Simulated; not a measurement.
# SiO₂: do energies and stresses tell the same story?

These are results of DFT LDA, scalar-relativistic, plane waves, PAW, not measurements.

Cutoff 420 eV; k points 4×6×6 on the computed 12-atom cell (Γ-centred); Gaussian smearing, width 0.02 eV; no spin polarisation.

Relaxed cell: Ama2, a = 8.253 Å, b = 8.763 Å, c = 4.958 Å, α = 90.00°, β = 90.00°, γ = 90.00°, 12 atoms in the primitive cell. This form isn't the usual stable structure of the compound.

Energies at zero smearing and pressures from the stress tensor, at volumes with shape and atoms relaxed:
| V (Å³/atom) | E − E(first) (meV/atom) | P (GPa) |
| --- | --- | --- |
| 14.042 | 0.00 | 1.43 |
| 14.490 | -2.85 | 0.66 |
| 14.938 | -3.77 | -0.01 |
| 15.386 | -2.87 | -0.62 |
| 15.835 | -0.40 | -1.16 |

Q: Check P = −dE/dV between neighbouring volumes, and get the bulk modulus from the pressures alone.

A: With 1 eV/Å³ = 160.2 GPa:
```
middle V (Å³/atom)  −ΔE/ΔV (GPa) mean P (GPa)
            14.266         1.018         1.045
            14.714         0.330         0.323
            15.162        -0.323        -0.318
            15.611        -0.883        -0.893
```

The two differ by 0.03 GPa at most. The mean of two end pressures misses the average over a step by about ΔV² P″/12, up to 0.01 GPa here; with that taken off 0.02 GPa remains. Around V = 14.938 Å³/atom, the two neighbours give B = −V ΔP/ΔV = 14.938 × 1.28 / 0.896 = 21.3 GPa, against B0 = 21.2 GPa from the Birch–Murnaghan fit of the energies.

Wall times with 12 atoms in the input, where recorded: LDA fixed-volume relaxation (4 runs), 62 to 71 s each on 2 threads of Arm Neoverse V2; LDA single point, 1.9 min on 2 threads of Arm Neoverse V2; LDA cell relaxation, 3.8 min on 2 threads of Intel Xeon at 2.5 GHz (Skylake/Cascade Lake). Each time covers all that its run computed. The hosts were shared with other jobs. The program was a development build.
